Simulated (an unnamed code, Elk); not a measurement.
**Mg2Si: levels with and without spin–orbit coupling**

```yaml
crystal:
  lattice:
    - [0.00000, 3.19500, 3.19500]
    - [3.19500, 0.00000, 3.19500]
    - [3.19500, 3.19500, 0.00000]
  atoms:
    - { symbol: Mg, position: [0.25000, 0.25000, 0.25000] }
    - { symbol: Mg, position: [0.75000, 0.75000, 0.75000] }
    - { symbol: Si, position: [0.00000, 0.00000, 0.00000] }
```

Atom numbers follow the list: Mg1, Mg2, Si3.

The cell is COD entry 9009039, as deposited and not checked against the literature; nothing was relaxed. It differs from other determinations.

Methods: DFT, PBE, all-electron APW+lo, Dirac cores, scalar-relativistic bands (Elk 11.2.3 with local patches); DFT, PBE, all-electron APW+lo, Dirac cores, scalar-relativistic bands with second-variational spin-orbit coupling (Elk 11.2.3 with local patches).

The runs use a Γ-centred 9×9×9 k mesh, Fermi–Dirac smearing of 0.0544 eV, R·Kmax = 8 on the mean sphere radius, lmax = 10, no spin polarisation; local orbitals for empty d or f shells were added to the species files; the unnamed code's LAPW agrees with Elk's plain run of this crystal within 0.15 eV in the gap (where the two part, Elk's levels and gaps are left out).

Levels between -8 and 5 eV, each run counted from its own valence-band top. Scalar levels are listed once for both spins; with the coupling every spinor state is counted. Levels near the edges of the range can cross them.

(1) At Γ (0.000, 0.000, 0.000) the scalar-relativistic levels are 0.00 (×3), 1.77, 2.56 (×3). What are they with spin–orbit coupling?

(2) At W (0.500, 0.250, 0.750) the scalar-relativistic levels are -7.04, -3.55 (×2), -2.60, 2.67, 3.52 (×2), 3.86. What are they with spin–orbit coupling?

(3) At U (0.625, 0.250, 0.625) the scalar-relativistic levels are -7.11, -3.96, -3.38, -1.59, 0.70, 2.95. What are they with spin–orbit coupling?

(4) Without the coupling the gap is 0.24 eV, indirect from Γ to X (0.5, 0, 0.5) (so small a gap may close at points that the mesh and path miss). And with it?

Results:

(1) -0.03 (×2), 0.00 (×4), 1.76 (×2), 2.53 (×2), 2.55 (×4).

(2) -7.06 (×2), -3.57 (×2), -3.56 (×2), -2.61 (×2), 2.66 (×2), 3.51 (×2), 3.51 (×2), 3.85 (×2).

(3) -7.12 (×2), -3.97 (×2), -3.39 (×2), -1.61 (×2), 0.69 (×2), 2.94 (×2).

(4) 0.23 eV, indirect from Γ to X (0.5, 0, 0.5) (so small a gap may close at points that the mesh and path miss).

Wall time of the runs with 3 atoms in the input: unnamed code, 16 s on one thread of Arm Neoverse V1. The times give a sense of scale. The hosts were shared, and the unnamed code was a development build.
